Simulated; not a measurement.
# C_Si in SiC (F-43m): charge-transition levels and formation energies

Charge states of C_Si in SiC (F-43m), set against the band edges. Model: a cell of 54 host atoms with 1 Si taken out and 1 C put in.

Calculated with an electronic-structure code; place-levels on r2SCAN runs: charge-transition levels and formation energies with image-charge correction and potential alignment at the atomic sites; PAW set soft_1.

**What experiment says.**

“Insight into the structural, elastic and electronic properties of a new orthorhombic 6O-SiC polytype” (2020, pmc:7200658) quotes from earlier work for SiC, cubic 3C zincblende (literature value): band gap (indirect gap) 2.4 eV [literature value; measurement temperature and method not stated].

### 1. The starting structure

The cell holds 54 atoms: 26 Si and 28 C. Its edges and angles: a = 9.242 Å, b = 9.242 Å, c = 9.242 Å, α = 60.0°, β = 60.0°, γ = 60.0°. It derives from SiC (space group F-43m). Nearest the centre at fractional (0.333, 0.667, 0.667): C35 at 0.00 Å, C30 at 1.89 Å, C34 at 1.89 Å, C36 at 1.89 Å, C18 at 1.89 Å, Si25 at 3.08 Å, Si23 at 3.08 Å, Si13 at 3.08 Å.

The host's dielectric constants go in as inputs: 7.06 for the electrons alone, 10.43 with the ions, computed on the host (DFPT, PBEsol, on the r2SCAN cell), and a cell off the functional's own equilibrium shifts the ionic part.

The cell's shortest repeat is 9.2 Å.

### 2. What was run first

A transition level is the Fermi level at which two charge states cost the same, so each charge needs its own total energy, at its own relaxed structure.

Random displacements of about 0.05 Å break the site symmetry at the start, so that the relaxation can reach a distorted minimum if there is one. Forces are taken on a 2×2×2 shifted mesh. The cell holds 2 electrons more than the neutral one, with a uniform background that keeps it neutral on the whole.

The sampling was tested on the host first: at the k-points planned (1x1x1 shifted 0.25 0.25 0.25) its energy lies 0.119 eV an atom from the dense-mesh value, so the final energies take a denser sampling.

One state's input; the others differ in charge, spin, start and seed, and in occupations where the table says so.

qm2.relax/input.yaml reads:

```yaml
crystal:
  lattice:
    - [0.0, 6.53488873, 6.53488873]
    - [6.53488873, 0.0, 6.53488873]
    - [6.53488873, 6.53488873, 0.0]
  atoms:
    - { symbol: Si, position: [0.0, 0.0, 0.0] }
    - { symbol: C, position: [0.08333333, 0.08333333, 0.08333333] }
[... 2 atom lines left out ...]
    - { symbol: Si, position: [0.0, 0.0, 0.66666667] }
    - { symbol: C, position: [0.08333333, 0.08333333, 0.75] }
[... 6 atom lines left out ...]
    - { symbol: Si, position: [0.0, 0.66666667, 0.0] }
    - { symbol: C, position: [0.08333333, 0.75, 0.08333333] }
[... 2 atom lines left out ...]
    - { symbol: Si, position: [0.0, 0.66666667, 0.66666667] }
    - { symbol: C, position: [0.08333333, 0.75, 0.75] }
[... 2 atom lines left out ...]
    - { symbol: Si, position: [0.33333333, 0.0, 0.33333333] }
[... 1 atom line left out ...]
    - { symbol: Si, position: [0.33333333, 0.0, 0.66666667] }
[... 1 atom line left out ...]
    - { symbol: Si, position: [0.33333333, 0.33333333, 0.0] }
    - { symbol: C, position: [0.41666667, 0.41666667, 0.08333333] }
[... 2 atom lines left out ...]
    - { symbol: Si, position: [0.33333333, 0.33333333, 0.66666667] }
    - { symbol: C, position: [0.41666667, 0.41666667, 0.75] }
    - { symbol: Si, position: [0.33333333, 0.66666667, 0.0] }
[... 1 atom line left out ...]
    - { symbol: Si, position: [0.33333333, 0.66666667, 0.33333333] }
    - { symbol: C, position: [0.41666667, 0.75, 0.41666667] }
    - { symbol: C, position: [0.33333333, 0.66666667, 0.66666667] }
    - { symbol: C, position: [0.41666667, 0.75, 0.75] }
[... 10 atom lines left out ...]
    - { symbol: Si, position: [0.66666667, 0.33333333, 0.66666667] }
[... 3 atom lines left out ...]
    - { symbol: Si, position: [0.66666667, 0.66666667, 0.33333333] }
[... 1 atom line left out ...]
    - { symbol: Si, position: [0.66666667, 0.66666667, 0.66666667] }
    - { symbol: C, position: [0.75, 0.75, 0.75] }
  host:
    repeats: [3, 3, 3]
    atoms:
      - { symbol: Si, position: [0.0, 0.0, 0.0] }
      - { symbol: C, position: [0.25, 0.25, 0.25] }
total_charge: -2
basis:
  ecutwfc: 500
  xc_grid: 2
hamiltonian:
  xc: r2scan
  pseudopotentials: { kind: paw, paw: { folder: soft_1 } }
kpoints:
  mp_grid: { grid: [2, 2, 2], shift: [0.5, 0.5, 0.5] }
scf:
  occupations: { method: fixed }
  max_iter: 80
output:
  forces: true
  charged_corrections:
    epsilon: 7.06
    static_epsilon: 10.43
    defect_position: [0.333333, 0.666667, 0.666667]
relax:
  f_tol: 0.02
  max_steps: 80
  random_displacement: { amplitude: 0.05, seed: 1924 }
checkpoint:
  write: "../qm2.relax.run"
  compress: false
  write_wavefunctions: true
  write_every: 100000
```

Started as:

```
> dft run input.yaml --threads 4 --pin off --max-ram 7536MiB --backend cpu --events-out ev --progress --plain --runs-dir out
```

The run of this state that the levels use, under r2SCAN:

qm2.point/input.yaml reads:

```yaml
crystal:
  checkpoint: "../qm2.relax.run"
  host: checkpoint
total_charge: -2
basis:
  ecutwfc: 500
  xc_grid: 2
hamiltonian:
  xc: r2scan
  pseudopotentials: { kind: paw, paw: { folder: soft_1 } }
kpoints:
  mp_grid: { grid: [2, 2, 2], shift: [0.5, 0.5, 0.5] }
scf:
  occupations: { method: fixed }
  max_iter: 80
output:
  forces: true
  eigenvalues: true
  charged_corrections:
    epsilon: 7.06
    static_epsilon: 10.43
    defect_position: [0.333333, 0.666667, 0.666667]
  eigenstates: { localisation: true }
  populations: true
  band_densities: [{ bands: [v1, v1] }, { bands: [c1, c1] }]
  write_density: true
  write_potential: true
  volumetric_format: npy
checkpoint:
  read: "../qm2.relax.run"
  write: "../qm2.point.run"
  compress: false
  write_wavefunctions: false
  write_every: 100000
```

Relaxations under r2SCAN at a 2×2×2 shifted mesh; times on 4 threads of Intel Xeon Platinum 8259CL at 2.50GHz (Skylake/Cascade Lake), shared host:

```
charge  moment (μB)  occupations    outcome  steps  largest displacement against the far atoms (Å)     time
    −2            0        fixed  converged      5                                            0.19  2.4 min
    −1            1        fixed  converged      5                                            0.19  5.5 min
     0            0        fixed  converged      5                                            0.18  2.3 min
    +1            1        fixed  converged      9                                            0.20  7.7 min
    +2            0        fixed  converged     10                                            0.21  3.6 min
    −2            2        fixed  converged      8                                            0.19  7.8 min
    +2            2        fixed  converged      5                                            0.20  5.2 min
```

Single points under r2SCAN at a 2×2×2 shifted mesh; times on 4 threads of Intel Xeon Platinum 8259CL at 2.50GHz (Skylake/Cascade Lake), shared host:

```
charge  moment (μB)  occupations    outcome  time
    −2            0        fixed  converged  24 s
    −1            1        fixed  converged  56 s
     0            0        fixed  converged  26 s
    +1            1        fixed  converged  67 s
    +2            0        fixed  converged  23 s
    −2            2        fixed  converged  62 s
    +2            2        fixed  converged  63 s
```

Distances (Å) from C35 to the nearest atoms after relaxation with r2SCAN:

```
charge  moment (μB)      1.      2.      3.      4.       5.       6.
    −2            0  C 1.70  C 1.70  C 1.70  C 1.70  Si 3.04  Si 3.04
    −2            2  C 1.70  C 1.70  C 1.70  C 1.71  Si 3.04  Si 3.04
    −1            1  C 1.70  C 1.70  C 1.70  C 1.70  Si 3.04  Si 3.04
     0            0  C 1.70  C 1.70  C 1.70  C 1.70  Si 3.05  Si 3.05
    +1            1  C 1.68  C 1.70  C 1.70  C 1.71  Si 3.04  Si 3.04
    +2            0  C 1.66  C 1.69  C 1.70  C 1.72  Si 3.04  Si 3.04
    +2            2  C 1.69  C 1.69  C 1.69  C 1.69  Si 3.05  Si 3.05
```

[end of part 1 of 2]

[Logs are printed without paths, hosts, clocks, repeated set-up lines and the standing remarks that a program may print on its own settings, such as how far it seeks lower states.]

[Hosts, paths, dates, database ids (printed as entryN), source tags and the programs' standing remarks are cut or masked in the printed files.]

[Where a table of states has a column of steps, it counts the stored structures, which are thinned; the runs took as many ionic steps or more.]

[A defect's name tells the site on which it was built; relaxed atoms can leave that site.]

[For some hosts the program warned that the k-mesh of the response run may be too coarse for force constants and the static dielectric constant; such warnings are not shown here.]
